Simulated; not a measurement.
# MnGa4: how settings move the results

An exercise on one series of results from a longer session: the logs are not shown, and one member is left open.

Program: an electronic-structure code. Level of theory: DFT r2SCAN, scalar-relativistic, plane waves, PAW. These are calculated values, not measurements.

1 further run of the same task is left out (set aside as unsound or not needed). Runs told in other sessions of the task aren't counted.

### The starting structure

The structure is cubic, space group Im-3m (No. 229). The conventional cell has a = 5.544 Å, b = 5.544 Å, c = 5.544 Å, α = 90.00°, β = 90.00°, γ = 90.00°. Around Mn (site symmetry m-3m) lie 8 Ga at 2.40 Å. Ga (site symmetry -3m) has 2 Mn at 2.40 Å in its first shell of neighbours.

Coordinates:

```cif
data_structure
_symmetry_space_group_name_H-M 'Im-3m'
_symmetry_Int_Tables_number 229
_cell_length_a 5.5437
_cell_length_b 5.5437
_cell_length_c 5.5437
_cell_angle_alpha 90.000
_cell_angle_beta 90.000
_cell_angle_gamma 90.000
_cell_volume 170.38
loop_
_atom_site_label
_atom_site_type_symbol
_atom_site_symmetry_multiplicity
_atom_site_Wyckoff_symbol
_atom_site_fract_x
_atom_site_fract_y
_atom_site_fract_z
_atom_site_occupancy
Mn1 Mn 2 a 0.00000 0.00000 0.00000 1
Ga1 Ga 8 c 0.25000 0.25000 0.75000 1
```

Source of the structure: the Materials Project (structure only). It is taken as it stands there.

### The base run, which the others are set against

Contents of input.yaml:

```yaml
crystal:
  lattice:
    - [-2.77186439, 2.77186439, 2.77186439]
    - [2.77186439, -2.77186439, 2.77186439]
    - [2.77186439, 2.77186439, -2.77186439]
  atoms:
    - { symbol: Mn, position: [0.0, 0.0, 0.0], spin: 1.24 }
    - { symbol: Ga, position: [0.0, 0.0, 0.5] }
    - { symbol: Ga, position: [0.0, 0.5, 0.0] }
    - { symbol: Ga, position: [0.5, 0.0, 0.0] }
    - { symbol: Ga, position: [0.5, 0.5, 0.5] }
basis:
  ecutwfc: 500
kpoints:
  mp_grid: { grid: [10, 10, 10] }
hamiltonian:
  xc: r2scan
scf:
  occupations: { method: gaussian, width: 0.1 }
output:
  forces: true
  stress: true
  eigenvalues: true
  populations: true
magnetization:
  spin_polarized: true
```

It was run beforehand and gave: -3813.1259 eV/atom at zero smearing, pressure 0.18 GPa, largest force 0.000 eV/Å, no gap on the mesh, site moments Mn +1.14 μB, in 20 SCF cycles and 91 s.

The first run:

Contents of input.yaml:

```yaml
crystal:
  lattice:
    - [-2.77186439, 2.77186439, 2.77186439]
    - [2.77186439, -2.77186439, 2.77186439]
    - [2.77186439, 2.77186439, -2.77186439]
  atoms:
    - { symbol: Mn, position: [0.0, 0.0, 0.0], spin: 1.26 }
    - { symbol: Ga, position: [0.0, 0.0, 0.5] }
    - { symbol: Ga, position: [0.0, 0.5, 0.0] }
    - { symbol: Ga, position: [0.5, 0.0, 0.0] }
    - { symbol: Ga, position: [0.5, 0.5, 0.5] }
basis:
  ecutwfc: 200
kpoints:
  mp_grid: { grid: [10, 10, 10] }
hamiltonian:
  xc: r2scan
scf:
  occupations: { method: gaussian, width: 0.1 }
output:
  forces: true
  stress: true
  eigenvalues: true
  populations: true
magnetization:
  spin_polarized: true
relax:
  adjacent_minimum: "off"
  f_tol: 0.01
  max_steps: 60
  cell: { stress_tol: 0.05 }
```

Command:

```console
$ dft run input.yaml --threads 1 --pin off --max-ram 2560MiB --backend cpu --events-out ev --progress --plain --runs-dir out
```

Among the steps run: Relaxing with cutoff 200 eV; Relaxation, cutoff: 250 eV; Relaxation, cutoff: 300 eV; Relaxing with cutoff 520 eV.

One of the session's tables, all rows but one given; the rest of the session is left out.

It belongs to the step «What the cutoff of a full relaxation changes». 

```
cutoff  a (Å)  volume (Å³/atom)
   200  5.540             17.01
   250  5.582             17.39
   300      ?                 ?
   500  5.546             17.06
   520  5.546             17.06
```

Q: Estimate the row for cutoff = 300 from the others.

Worked estimate for «a (Å)». A straight line through the neighbours (250, 5.582) and (500, 5.546) gives 5.582 + (5.546 − 5.582) × (300 − 250) / (500 − 250) = 5.575; a parabola fitted to 4 rows on both sides gives 5.600.

**Answer.** a (Å): 5.554; volume (Å³/atom): 17.14. In «a (Å)» the line misses by +0.021 and the parabola by +0.046. Between these rows the values bend or scatter more than so simple an estimate can follow.

To keep in mind: The magnetic state reached may not be the lowest one. The settings are coarse, so take the values as rough. Warnings in the runs' records: cutoff below recommended, stability check not made.

Wall times with 5 atoms in the input, where recorded: r2SCAN single point, 2.3 min on one thread of Intel Xeon at 2.5 GHz (Skylake/Cascade Lake); r2SCAN cell relaxation (4 runs), 2.8 to 12 min each on one thread of Arm Neoverse V1. The times give a sense of scale, and aren't a controlled comparison. The hosts were shared with other jobs. The program was a development build.
